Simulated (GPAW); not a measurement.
# CdS (Greenockite) (P6_3mc) in GPAW: a series of runs

Aim: see how the results for CdS (Greenockite) move with the level of theory and the settings. Levels: vdW-DF2, GLLB-SC, PBEsol. Tasks: band structure.

Everything below comes from runs of GPAW 26.7.0. Logs are shortened: lines on timing, memory, paths and dates and some standing lists are left out, and cuts for length are marked. The log counts tension as positive stress, the text compression.

**Measured values to compare with.**

From “Isotope dependence of band-gap energy”, 2008, arxiv:0807.2152, for a bulk crystal of CdS: band gap 2.5809 ± 0.0002 eV.

How close the calculation comes is told below.

### Step 1. Starting point

The structure is hexagonal, space group P6_3mc (No. 186). Conventional cell: a = 4.150 Å, b = 4.150 Å, c = 6.737 Å, α = 90.00°, β = 90.00°, γ = 120.00°. Around Cd (site symmetry 3m) lie 4 S at 2.53 to 2.54 Å. S (site symmetry 3m) is surrounded by 4 Cd at 2.53 to 2.54 Å.

### Step 2. Band structure, vdW-DF2

run.py

```python
from ase.dft.bandgap import bandgap
from ase.io import read, write
from gpaw import GPAW, PW

atoms = read('POSCAR')

calc = GPAW(mode=PW(600),
            xc={'name': 'vdW-DF2', 'backend': 'libvdwxc'},
            kpts={'size': (6, 6, 3), 'gamma': True},
            occupations={'name': 'fermi-dirac', 'width': 0.05},
            nbands=31,
            convergence={'density': 1e-05, 'energy': 1e-05},
            maxiter=150,
            txt='gpaw.txt')
atoms.calc = calc
energy = atoms.get_potential_energy()
forces = atoms.get_forces()
calc.write('gs.gpw')
write('result.traj', atoms)
print(f'Energy: {energy:.6f} eV')
print('Forces (eV/A):')
print(forces.round(4))
print('Fermi level:', round(calc.get_fermi_level(), 4), 'eV')
print(f'Gap: {bandgap(calc)[0]:.4f} eV, direct: {bandgap(calc, direct=True)[0]:.4f} eV')

path = atoms.cell.bandpath('GMKGALHA,LM,KH', npoints=100, eps=1e-4)
bs_calc = calc.fixed_density(kpts=path, symmetry='off', nbands=51,
                             convergence={'bands': 'CBM+6.0', 'eigenstates': 1e-6}, txt='bands.txt')
bs = bs_calc.band_structure()
bs.write('bs.json')
print(f'Gap on the path: {bandgap(bs_calc)[0]:.4f} eV')
```

POSCAR

```
CdS
1.0
    4.1500000000      0.0000000000      0.0000000000
   -2.0750000000      3.5940054257      0.0000000000
    0.0000000000      0.0000000000      6.7370000000
Cd S
2 2
Direct
    0.6666666667      0.3333333333      0.5000000000
    0.3333333333      0.6666666667      0.0000000000
    0.6666666667      0.3333333333      0.8750000000
    0.3333333333      0.6666666667      0.3750000000
```

Potentials or basis: GPAW PAW data sets (gpaw-data 1.2.1), pw.

Started as:

```
$ OMP_NUM_THREADS=1 python run.py
```

gpaw.txt:

```text
__  _  _
 | _ |_)|_||  |
 |__||  | ||/\| - 26.7.0

Input parameters:
  mode=PW(ecut=600.0),
  convergence={'density': 1e-05, 'energy': 1e-05},
  kpts=MonkhorstPack(size=(6, 6, 3), gamma=True),
  maxiter=150,
  nbands=31,
  occupations=Occupations(name='fermi-dirac', width=0.05),
  xc=XC(name='vdW-DF2', backend='libvdwxc')

Diagonalizing LCAO Hamiltonian
Converting LCAO to pw mode

            S

            Cd
        S

        Cd

Atoms  # Å, Bohr magnetons
|   | symbol |         x |        y |        z |    initial magnetic moments |
|---|--------|-----------|----------|----------|-----------------------------|
| 0 |     Cd |  2.075000 | 1.198002 | 3.368500 | ( 0.0000,  0.0000,  0.0000) |
| 1 |     Cd | -0.000000 | 2.396004 | 0.000000 | ( 0.0000,  0.0000,  0.0000) |
| 2 |      S |  2.075000 | 1.198002 | 5.894875 | ( 0.0000,  0.0000,  0.0000) |
| 3 |      S | -0.000000 | 2.396004 | 2.526375 | ( 0.0000,  0.0000,  0.0000) |

Unit cell  # Å
| periodic |         x |        y |        z |  lengths |     angles |
|----------|-----------|----------|----------|----------|------------|
|      yes |  4.150000 | 0.000000 | 0.000000 | 4.150000 |  90.000000 |
|      yes | -2.075000 | 3.594005 | 0.000000 | 4.150000 |  90.000000 |
|      yes |  0.000000 | 0.000000 | 6.737000 | 6.737000 | 120.000000 |

Number of symmetries: 6
Symmetry operations  # r_c * U_cc + t_c -> r_c
|   | kind |            matrix            |
|---|------|------------------------------|
| 0 |  σ   |  1, 1, 0,  0,-1, 0,  0, 0, 1 |
| 1 |  E   |  1, 0, 0,  0, 1, 0,  0, 0, 1 |
| 2 |  C3  |  0, 1, 0, -1,-1, 0,  0, 0, 1 |
| 3 |  σ   |  0,-1, 0, -1, 0, 0,  0, 0, 1 |
| 4 |  σ   | -1, 0, 0,  1, 1, 0,  0, 0, 1 |
| 5 |  C3  | -1,-1, 0,  1, 0, 0,  0, 0, 1 |

BZ-sampling:
  Number of BZ points: 108
  Number of IBZ points: 17

  Monkhorst-Pack size: [6, 6, 3]
  Monkhorst-Pack shift: [0.08333333333333333, 0.08333333333333333, 0.0]

K-points  # in reciprocal-cell coordinates
|     |                                coordinates |     weight |
|-----|--------------------------------------------|------------|
|   0 | (  0.00000000,   0.00000000,   0.00000000) | 0.00925926 |
|   1 | (  0.00000000,   0.00000000,   0.33333333) | 0.01851852 |
|   2 | (  0.16666667,   0.00000000,  -0.33333333) | 0.05555556 |
|   3 | (  0.16666667,   0.00000000,   0.00000000) | 0.05555556 |
|   4 | (  0.16666667,   0.00000000,   0.33333333) | 0.05555556 |
|   5 | (  0.33333333,  -0.16666667,   0.00000000) | 0.05555556 |
|   6 | (  0.33333333,  -0.16666667,   0.33333333) | 0.11111111 |
|   7 | (  0.33333333,   0.00000000,  -0.33333333) | 0.05555556 |
|   8 | (  0.33333333,   0.00000000,   0.00000000) | 0.05555556 |
|   9 | (  0.33333333,   0.00000000,   0.33333333) | 0.05555556 |
| ... |                                            |            |
|  16 | (  0.50000000,   0.50000000,   0.33333333) | 0.05555556 |

Plane wave coefficients: 3378
Cutoff: 600.0 eV

Spin-components: 1 (collinear spins)
Bands:           31
Projectors:      22
Spin-degeneracy: 2
Datatype:        complex128

Parallelization:
  kpt:    1
  domain: 1
  band:   1

Density:
  Valence electrons: 36.0
  Components: 1
  Grid points: [24 24 40]
  Charge: 0.0  # |e|

Potential:
  Grid points: [24 24 40]

species:
  Cd:
    name:    Cadmium
    Z:       48.0
    valence: 12
    core:    36
    charge:  0.0  # [|e|]
    compensation charges:
      type: gauss
      rc: 0.38  # [Å]
      lmax: 2
    cutoffs:
      filter: 2.12  # [Å]
      core: 2.62  # [Å]
    projectors
    | kind |    occ | energy [eV] | rcut [Å] |
    |------|--------|-------------|----------|
    |   5s |  2.000 |      -5.655 |    1.191 |
    |   5p |  0.000 |      -1.186 |    1.228 |
    |   4d | 10.000 |     -11.739 |    1.164 |
    |    s |        |      21.556 |    1.191 |
    |    p |        |      26.026 |    1.228 |
    |    d |        |      15.473 |    1.164 |

    Using partial waves for Cd as LCAO basis

  S:
    name:    Sulfur
    Z:       16.0
    valence: 6
    core:    10
    charge:  0.0  # [|e|]
    compensation charges:
      type: gauss
      rc: 0.24  # [Å]
      lmax: 2
    cutoffs:
      filter: 1.77  # [Å]
      core: 1.66  # [Å]
    projectors
    | kind |    occ | energy [eV] | rcut [Å] |
    |------|--------|-------------|----------|
    |   3s |  2.000 |     -17.254 |    0.974 |
    |   3p |  4.000 |      -7.008 |    0.979 |
    |    s |        |       9.957 |    0.974 |
    |    p |        |      20.203 |    0.979 |
    |    d |        |       0.000 |    0.900 |

    Using partial waves for S as LCAO basis

Reference energy: -326061.476468  # eV

eigensolver:
  PPCG
  Converge bands: occupied
  niter=2

density mixing:
  MSR1-Mixer
  Pratt-step length: 0.05
  Maximum mixing coefficient: 0.75
  Old densities: 10
  SVD Regularization: 0.005
  Good broyden scale: 1.0
  Trust region scale: 1.0
  Backstep threshold: 4.0
  History deletion threshold: 6.0
  Fourier metric: weight=20.0, sigma=0.015

occupation numbers:
  Fermi-Dirac:
    width: 0.0500  # eV

poisson solver:
  ecut: 4800.0  # eV

xc functional:
  name: vdW-DF2 with libvdwxc
  Mode: serial
  Semilocal: GGA_X_RPW86+LDA_C_PW with 2 nearest neighbor stencil
  Local blocksize: 48 x 48 x 80
  PAW datasets: PBE

convergence criteria:
- Maximum integral of absolute [dens]ity change: 1e-05 electrons / valence electron
- Maximum [total energy] change in last 3 cyles: 1e-05 eV / valence electron
- Maximum integral of absolute [eigenst]ate change: 4e-08 eV^2 / valence electron
maximum number of iterations: 150

SCF iterations
|iter     | |      energy | eigst |  dens |
|---------|-|-------------|-------|-------|
|iter:   1| | -276.091600 | -0.34 |       |
|iter:   2| | -275.786308 | -1.99 | -1.08 |
|iter:   3| | -274.767281 | -1.24 | -1.13 |
|iter:   4| | -274.767214 | -2.93 | -1.74 |
|iter:   5| | -274.769075 | -3.39 | -2.15 |
|iter:   6| | -274.769600 | -4.52 | -2.65 |
|iter:   7| | -274.769625 | -5.86 | -3.45 |
|iter:   8| | -274.769626c| -7.20 | -4.20 |
|iter:   9| | -274.769626c| -7.71c| -4.79 |
|iter:  10| | -274.769626c| -7.68c| -5.12c|

Converged in 10 steps
Energy contributions relative to reference atoms: (reference = -326061.476468)

Energy contributions:
  Kinetic:          51.695228
  Coulomb:         -46.187553
  Zero:             -0.060260
  External:          0.000000
  Xc:             -280.217039
  Entropy:          -0.000001
  Spinorbit:         0.000000
  ----------------------------
  Free energy:    -274.769626
  Extrapolated:   -274.769626

dipole moment: (-0.000019, -0.000011, -18.970388)  # |e|*Ang

Fermi level: 3.951
Eigenvalues  # (at kpt = [0.000, 0.000, 0.000])
| band index |      eig [eV] | occ [0-2] |
|------------|---------------|-----------|
|          0 |        -8.881 |     2.000 |
|        ... |               |           |
|         10 |        -3.841 |     2.000 |
|         11 |        -3.519 |     2.000 |
|         12 |        -0.868 |     2.000 |
|         13 |         2.670 |     2.000 |
|         14 |         2.670 |     2.000 |
|         15 |         3.359 |     2.000 |
[... 8 lines left out ...]
|         24 |        11.013 |     0.000 |
|         25 |        11.013 |     0.000 |
|        ... |               |           |
|         30 |        15.326 |     0.000 |

Gap: 1.042 eV
Transition (v -> c):
  (s=0, k=0, n=17, [0.00, 0.00, 0.00]) -> (s=0, k=0, n=18, [0.00, 0.00, 0.00])
No difference between direct/indirect transitions

Forces  # eV/Ang
|        x |       y |        z |
|----------|---------|----------|
|  0.00000 | 0.00000 | -0.06607 |  # Cd   0
| -0.00000 | 0.00000 | -0.06610 |  # Cd   1
| -0.00000 | 0.00000 |  0.06604 |  # S    2
|  0.00000 | 0.00000 |  0.06600 |  # S    3

# Writing to gs.gpw (mode='')
```

Run time: 3 min. Hardware: 1 thread of Arm Neoverse V2, shared host; peak memory 0.62 GiB.

What came out:

| Property | Result |
| --- | --- |
| Free energy | -274.7696 eV |
| Largest force | 0.066 eV/Å |
| Band gap on the k mesh | 1.04 eV, direct |
| Band gap along the path | 1.04 eV, direct |

Forces on the atoms (eV/Å):
```
Cd   0.000  0.000 -0.066
Cd   0.000  0.000 -0.066
S    0.000  0.000  0.066
S    0.000  0.000  0.066
```

Levels at the corners of the path, in eV from the valence-band top:
```
point  band 16  band 17  band 18  band 19  band 20  band 21
    Γ    -0.05     0.00     0.00     1.04     2.73     6.48
    M    -1.81    -1.26    -0.71     3.63     3.83     5.02
    K    -1.79    -1.79    -1.57     4.56     4.99     4.99
    Γ    -0.05     0.00     0.00     1.04     2.73     6.48
    A    -0.38    -0.38    -0.38     2.73     2.73     6.13
    L    -1.29    -1.29    -1.29     3.40     3.40     5.39
    H    -2.36    -1.08    -1.08     4.36     4.36     5.96
    A    -0.38    -0.38    -0.38     2.73     2.73     6.13
    L    -1.29    -1.29    -1.29     3.40     3.40     5.39
    M    -1.81    -1.26    -0.71     3.63     3.83     5.02
    K    -1.79    -1.79    -1.57     4.56     4.99     4.99
    H    -2.36    -1.08    -1.08     4.36     4.36     5.96
```

Caveat: the PAW data sets were made with another functional, which shifts forces and pressure a little.

[end of part 1 of 2]
